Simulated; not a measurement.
Structure from Materials Project entry mp-568177 (possibly hypothetical), not relaxed further.

CaAlSiH: DFT, r2SCAN, PAW with the program's default frozen-core files, scalar-relativistic.

```yaml
crystal:
  lattice:
    - [4.1432802295, 0.0, 0.0]
    - [-2.0716401148, 3.5881859337, 0.0]
    - [0.0, 0.0, 4.698226]
  atoms:
    - { symbol: Ca, position: [0.0, 0.0, 0.999921] }
    - { symbol: Al, position: [0.6666666667, 0.3333333333, 0.457112] }
    - { symbol: Si, position: [0.3333333333, 0.6666666667, 0.565892] }
    - { symbol: H, position: [0.6666666667, 0.3333333333, 0.083775] }
kpoints:
  mp_grid: { grid: [8, 8, 6] }
  band_path:
    path:
      - [0.0, 0.0, 0.0]
      - [0.5, 0.0, 0.0]
      - [0.3333333333, 0.3333333333, 0.0]
      - [0.0, 0.0, 0.0]
      - [0.0, 0.0, 0.5]
      - [0.5, 0.0, 0.5]
      - [0.3333333333, 0.3333333333, 0.5]
      - [0.0, 0.0, 0.5]
      - [0.5, 0.0, 0.5]
    npoints: 8
scf:
  occupations: { method: fermi_dirac, width: 0.02 }
hamiltonian:
  xc: r2scan
  pseudopotentials: { kind: paw }
output:
  forces: true
  stress: true
  eigenvalues: true
  efg: { contact_densities: true }
  populations: true
  bader: true
  dos: { projected: true, de: 0.2, e_range: [-14, 8] }
```

Output:

```
Engine: dft
Pseudopotentials: kind: paw
Pseudopotential: Ca, paw, valence charge 10, recommended cutoff 500 eV (meta_gga)
Pseudopotential: Al, paw, valence charge 3, recommended cutoff 500 eV (meta_gga)
Pseudopotential: Si, paw, valence charge 4, recommended cutoff 500 eV (meta_gga)
Pseudopotential: H, paw, valence charge 1, recommended cutoff 500 eV (meta_gga)
Functional definition: r2SCAN
  parameter k0 = 0.174
  parameter k1 = 0.065
  parameter a1 = 4.9479
  exchange = r2scan_x(k0 = k0, k1 = k1, a1 = a1)
  correlation = r2scan_c
Crystal: 4 atoms, lattice volume = 69.848 Å³
Basis set: ecut = 500 eV, 1811 PW (Γ), exchange–correlation on 128×128×144 points (64 copies of the dense FFT grid, shifted against one another)
Bands: 13, of which v1, the nominal top of the filled ones, is band 9 counted from 1 (8 counted from 0)
Symmetry: 6 space group operations
Space group: P3m1 (ITA 156), of the structure as read, at distance tolerance 4.1e-5 Å
k-points: 50 of 384 (time reversal used)
Non-local potential: Ca, projectors of the file, l = 0: 3, l = 1: 2, l = 2: 2
Non-local potential: Al, projectors of the file, l = 0: 2, l = 1: 2, l = 2: 1
Non-local potential: Si, projectors of the file, l = 0: 2, l = 1: 2, l = 2: 2
Non-local potential: H, projectors of the file, l = 0: 2, l = 1: 1
PAW form: soft (Blöchl's): semilocal exchange-correlation on the pseudo side does not see the compensation charge
PAW frozen core: Ca, regenerated for the run's functional (the file was generated under x = pbe(κ = 0.804, μ = 0.2195149727645171), c = pbe(β = 0.06672455060314922))
PAW frozen core: Al, regenerated for the run's functional (the file was generated under x = pbe(κ = 0.804, μ = 0.2195149727645171), c = pbe(β = 0.06672455060314922))
PAW frozen core: Si, regenerated for the run's functional (the file was generated under x = pbe(κ = 0.804, μ = 0.2195149727645171), c = pbe(β = 0.06672455060314922))
PAW one-centre angular grid: Ca, 302 points (default); XC on 160 Gauss nodes
PAW one-centre angular grid: Al, 302 points (default); XC on 160 Gauss nodes
PAW one-centre angular grid: Si, 302 points (default); XC on 160 Gauss nodes
PAW one-centre angular grid: H, 302 points (default); XC on 160 Gauss nodes
Initial density: superposition of atomic densities (neutral atoms: chi_scale 0, normalization atom), corrected by the library's trained network
Initial wavefunctions: pseudopotential atomic-orbital guess
Functional: x = r2scan, c = r2scan; τ floored in thin density (d = 2e-4 eV/Å³)
SCF iter   1: F=—  HF=-3018.913893 eV  |F-HF|=—  |Δ(HF+E_count)|=         —  Δρ=5.42e-3  dr2=2.25e-2  dr2_τ=1.55e-2  ethr=1.77e-3  ⟨swp⟩=8.2  Hψ=5043  notcnv=0
preconditioner: auto → none  [insulator: Δε(μ)=0.572 eV  Ē_g=7.366 eV  σ=0.020 eV  W_gap=1.00  n_scr=8 (ndim 8)  ℏωp=14.1 eV  f_vac=0.000  D(μ)=0.00/eV (n_scr^D=0)  ε∞_Penn≈4.6]
SCF iter   2: F=—  HF=-3018.969966 eV  |F-HF|=—  |Δ(HF+E_count)|=   5.61e-2  Δρ=2.28e-3  dr2=3.19e-3  dr2_τ=1.70e-4  ethr=1.25e-4  ⟨swp⟩=3.0  Hψ=1762  notcnv=0
SCF iter   3: F=—  HF=-3018.970660 eV  |F-HF|=—  |Δ(HF+E_count)|=   6.94e-4  Δρ=5.98e-4  dr2=2.44e-4  dr2_τ=2.84e-5  ethr=1.77e-5  ⟨swp⟩=2.0  Hψ=1037  notcnv=0
SCF iter   4: F=—  HF=-3018.970728 eV  |F-HF|=—  |Δ(HF+E_count)|=   6.80e-5  Δρ=1.33e-4  dr2=2.35e-5  dr2_τ=6.86e-7  ethr=1.36e-6  ⟨swp⟩=2.4  Hψ=924  notcnv=0
SCF iter   5: F=—  HF=-3018.970725 eV  |F-HF|=—  |Δ(HF+E_count)|=   2.72e-6  Δρ=4.13e-5  dr2=1.15e-6  dr2_τ=6.42e-8  ethr=1.30e-7  ⟨swp⟩=2.3  Hψ=916  notcnv=0
SCF iter   6: F=-3018.970726 eV  HF=-3018.970726 eV  |F-HF|=6.05e-8  |Δ(HF+E_count)|=   4.34e-7  Δρ=1.37e-5  dr2=8.59e-8  dr2_τ=8.39e-9  ethr=5.56e-10  ⟨swp⟩=6.3  Hψ=3542  notcnv=0
SCF 1 converged in 6 iterations: F = -3018.970726 eV  dr2 = 8.59e-8
  greatest PAW one-centre occupation: 0.994 electrons in one spin orbital (limit 2), on the Ca atom at site 0 (counted from 0), in its partial waves of l = 0
NSCF: frozen V_eff on 65 k-points
SCF converged after 6 iterations
Free energy (F): -3018.970726 eV
Harris-Foulkes:  -3018.970726 eV  (|F-HF|=6.05e-8)
Internal energy: -3018.970726 eV  (E = F + TS)
E sigma→0 (E₀):  -3018.970726 eV
Fermi energy:    7.065547 eV
--- Per-component energies (eV) ---
  E_band       = -146.289754
  E_kinetic    = 354.866281
  E_local      = -826.835404  (includes V_loc(G=0)·N_el)
  E_nonlocal   = 99.571191
  E_hartree    = 283.069200
  E_xc         = -234.276279
  E_vxc        = -287.274856  (∫ρ·V_xc dr)
  E_paw        = -1857.119679  (= ΣΔE_a)
  E_vpaw       = -67.959369  (= ΣTr[D̂ρ^β])
  E_aug_tail   = -0.000445  (compensation charges beyond the density's cutoff)
  E_vtau       = 15.202621  (kinetic-family band-sum trace: ∫τ·v_τ [+ j·A + Jᵃ·Aᵃ] dr)
  E_ewald      = -837.888383
  E_core_change = -0.357206  (= ΣΔE_core)
  E_smearing   = -0.000000  (= −TS)
  E_closure    = -0.000000  (closes the sum)
  Σ components = -3018.970726   (vs F -3018.970726, Δ=0.00e0)
--- Forces (eV/Å), atoms counted from 1 ---
  atom   1  Ca     0.00000000     0.00000000    -0.00753243
  atom   2  Al     0.00000000     0.00000000    -0.07697991
  atom   3  Si    -0.00000000     0.00000000    -0.05632083
  atom   4  H      0.00000000    -0.00000000     0.14074288
  max |Σ_I F_I| component: 9.03e-5 eV/Å
--- Stress (GPa, compression-positive) ---
       -0.736327       0.000000      -0.000000
        0.000000      -0.736327       0.000000
       -0.000000       0.000000      -0.151146
  P = ⅓ Tr σ = -0.5413 GPa (-5.413 kbar)
--- PAW observables at the nuclei: V_zz in 10²¹ V/m², potentials from the cell's mean, atoms counted from 1 ---
  atom   1  Ca V_zz =    +1.097471   η = 0.0000   by run symmetry: allowed
            electrostatic potential = -2212.073806 V   contact ρ = 41202.952198 e/Å³
  atom   2  Al V_zz =    +2.105701   η = 0.0000   by run symmetry: allowed
            electrostatic potential = -1227.504346 V   contact ρ = 10066.449786 e/Å³
  atom   3  Si V_zz =    -0.709430   η = 0.0000   by run symmetry: allowed
            electrostatic potential = -1359.080044 V   contact ρ = 12788.603128 e/Å³
  atom   4  H  V_zz =    +0.393812   η = 0.0000   by run symmetry: allowed
            electrostatic potential = -42.231287 V   contact ρ = 2.855679 e/Å³
--- Band table (eV; the first three rows and the last of 50) ---
  k-point 0: bands = ["-36.1694", "-16.3570", "-16.2544", "-16.2544", "-3.5848", "2.0143", "4.8840", "5.9032", "5.9032", "8.6895", "9.6336", "9.6336", "10.6226"]
  k-point 1: bands = ["-36.1693", "-16.3617", "-16.2541", "-16.2541", "-3.4490", "1.4143", "5.4535", "5.9972", "5.9972", "8.9113", "9.1236", "9.1236", "10.5269"]
  k-point 2: bands = ["-36.1691", "-16.3710", "-16.2535", "-16.2535", "-3.1205", "0.4585", "6.2163", "6.2163", "6.3457", "8.6256", "8.6256", "9.4142", "9.7541"]
  k-point 49: bands = ["-36.1638", "-16.3574", "-16.3162", "-16.2926", "-0.9199", "0.3823", "2.0575", "3.3123", "4.8688", "8.7643", "10.5034", "11.1324", "11.3306"]
--- Löwdin populations: 4 sites ---
  site symbol       q [e]
     0     Ca      8.2527
     1     Al      3.1187
     2     Si      4.9770
     3      H      1.3593
  spilling = 0.016234 (of n_electrons = 18.000000)
--- Bader charges: 4 sites ---
  site symbol  charge [e]  shift [e]
     0     Ca      1.4418     0.0000
     1     Al      1.8841     0.0015
     2     Si     -2.4745     0.0015
     3      H     -0.8514     0.0001
  estimated error of the sums over rays = 7.3e-4 e
```

populations.tsv:

```
# site	symbol	l	j	q
# orbitals = lowdin
# n_electrons = 18.000000
# spilling = 0.016234
0	Ca	0_3S	-	1.980286
0	Ca	0_4S	-	0.283897
0	Ca	1_3P	-	5.988556
1	Al	0_3S	-	0.870310
1	Al	1_3P	-	2.248381
2	Si	0_3S	-	1.243266
2	Si	1_3P	-	3.733766
3	H	0_1S	-	1.359319
```

bader_charges.tsv:

```
# site	symbol	x_ang	y_ang	z_ang	partial_charge_e	electrons	volume_ang3	relative_density_drop	shared_charge_e	partial_wave_shift_e
# quadrature_error_electrons = 7.3e-4
0	Ca	0.0000	0.0000	4.6979	1.44183	18.55817	14.21	-	1.44183	0.00003
1	Al	2.0716	1.1961	2.1476	1.88410	11.11590	7.74	-	1.88410	0.00145
2	Si	0.0000	2.3921	2.6587	-2.47449	16.47449	37.66	-	-2.47449	0.00153
3	H	2.0716	1.1961	0.3936	-0.85143	1.85143	10.24	-	-0.85143	0.00006
```

Time and hardware: the run behind this (4 atoms in its input) took 47 s of wall time on one thread (processor not recorded). The program was a development build.
